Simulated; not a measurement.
## From ZrSi2 to HfSi2

Level of theory: DFT PBE, scalar-relativistic, plane waves, PAW. All cells share a 420 eV cutoff and Γ-centred k meshes spaced at most about 0.3 Å⁻¹ (about 0.25 or finer for metals, 2π included). No spin polarisation.

Formation energies are uncorrected and refer to the elements' standard structures at the same level.

ZrSi2 in the ThSi2 type (I4_1/amd (No. 141); invented) has a = 3.640 Å, c = 15.628 Å, 17.25 Å³/atom, shortest distance 2.34 Å (Si–Si), formation energy -0.33 eV/atom, no gap on its mesh:

```yaml
crystal:
  lattice:
    - [-1.81994, 1.81994, 7.81405]
    - [1.81994, -1.81994, 7.81405]
    - [1.81994, 1.81994, -7.81405]
  atoms:
    - { symbol: Zr, position: [0.00000, 0.00000, 0.00000] }
    - { symbol: Zr, position: [0.75000, 0.25000, 0.50000] }
    - { symbol: Si, position: [0.42187, 0.42187, 0.00000] }
    - { symbol: Si, position: [0.17187, 0.67187, 0.50000] }
    - { symbol: Si, position: [0.32813, 0.82813, 0.50000] }
    - { symbol: Si, position: [0.57813, 0.57813, 0.00000] }
```

**Question.** Predict cell, gap and energy of HfSi2 in the same type.

**Answer.** HfSi2 (invented) has a = 3.591 Å, c = 15.881 Å, 17.07 Å³/atom, shortest distance 2.34 Å (Si–Si), formation energy -0.18 eV/atom, no gap on its mesh. The volume per atom changes by -1.1 % and the formation energy by +0.15 eV/atom (from unrounded values). The covalent radius goes from 1.75 Å (Zr) to 1.75 Å (Hf), a change of +0.00 Å, and the nearest contact of that site goes from 2.85 Å (Zr–Si) to 2.82 Å (Hf–Si); the electronegativity goes from 1.33 to 1.30. The lowest form of ZrSi2 computed here is another, Cmcm (COD), 0.33 eV/atom lower. The lowest form of HfSi2 computed here is another, Cmcm (COD), 0.38 eV/atom lower.

```cif
data_structure
_symmetry_space_group_name_H-M 'I4_1/amd:1'
_symmetry_Int_Tables_number 141
_cell_length_a 3.5911
_cell_length_b 3.5911
_cell_length_c 15.8812
_cell_angle_alpha 90.000
_cell_angle_beta 90.000
_cell_angle_gamma 90.000
_cell_volume 204.80
loop_
_atom_site_label
_atom_site_type_symbol
_atom_site_symmetry_multiplicity
_atom_site_Wyckoff_symbol
_atom_site_fract_x
_atom_site_fract_y
_atom_site_fract_z
_atom_site_occupancy
Hf1 Hf 4 a 0.00000 0.00000 0.00000 1
Si1 Si 8 e 0.00000 0.00000 0.42248 1
```

Spin–orbit coupling, which can matter for Hf, is left out. A cell with a lower form of its own composition isn't stable at this level. Some candidate types were left out of the draw beforehand, so a known form may be missing.

Replacing Zr with Hf barely changes the volume, as expected for two group 4 metals whose sizes are brought together by the lanthanide contraction. The cell does change shape, though: a shortens while c lengthens, and the shortest Si–Si contact stays at 2.34 Å. This suggests that the covalent silicon net tilts and stretches along c to let the metal–silicon contacts shorten, rather than compressing its own bonds.

The ThSi2 type is usually adopted with larger, more electropositive metals, so Zr and Hf are probably too small for the cavities of its three-connected net. The preference for Cmcm, the known structure of both disilicides, fits this picture and is slightly stronger for Hf. That preference grows by much less than the formation energy weakens, however, so most of the lost binding is shared by the Cmcm form and can't be blamed on a poor fit to the ThSi2 type. Whether either ThSi2-type cell is a local minimum against symmetry-breaking distortions remains open.
